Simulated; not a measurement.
Runs of the program on YSi. The structure is orthorhombic, space group Cmcm (No. 63). Conventional cell: a = 4.287 Å, b = 10.568 Å, c = 3.834 Å, α = 90.00°, β = 90.00°, γ = 90.00°. Around Y (site symmetry m2m) lie 7 Si at 2.96 to 3.13 Å. Si (site symmetry m2m) is surrounded by 2 Si at 2.49 Å. The cell is a database's computed one.

| task | level | spin | cell | k mesh | cutoff (eV) | points for each segment of the path | atoms under strain | gap on the mesh (eV) | pressure (GPa) | largest force (eV/Å) |
| --- | --- | --- | --- | --- | --- | --- | --- | --- | --- | --- |
| relaxation of cell and atoms | BLYP | off | relaxed | 7 × 7 × 7 | 420 | - | - | - | 0.0 | 0.01 |
| band structure | r2SCAN | off | as given | 7 × 7 × 7 | 500 | 14 | - | none | (a) | (b) |
| band structure | r2SCAN | SOC, no magnetisation | as given | 5 × 5 × 5 | 500 | 14 | - | none | 0.2 | 0.05 |
| elastic constants | LDA | off | as given | 5 × 5 × 5 | 420 | - | relaxed | none | -4.7 | - |

Alike in all rows: potentials or basis built-in PAW; smearing fermi-dirac 0.05 eV.

Task: Fill in the values left out.

Result: (a) 0.1; (b) 0.04.

Caveats: the PAW data sets come from PBE, with cores solved anew for the run's functional, which leaves a small shift of forces and pressure; the plane-wave basis is chosen anew once the cell has moved, so the energies of steps on either side of that aren't comparable (some runs); the cell is more than 3 GPa from zero pressure, which shifts response properties (some runs); elastic constants of metals need much finer meshes, so these are rough (some runs).

A k mesh can miss the band edges, and rows without SOC leave out spin-orbit coupling on Y.

A gap of «none» marks a metal or a gap under the smearing width.

Runs at the PBE level aren't shown here.

Wall times with 4 atoms in the input: r2SCAN band structure, 16 s; BLYP cell relaxation, 19 s; LDA elastic-constant run, 72 s; r2SCAN band structure with spin-orbit coupling, 1.8 min. They ran on 2 threads of Intel Xeon Platinum 8259CL (Skylake/Cascade Lake). Launch command: `dft run input.yaml --threads 2 --pin off --max-ram 5632MiB --backend cpu --events-out ev --progress --plain --runs-dir out`. This isn't a like-for-like benchmark. The hosts were shared, and the program was a development build.
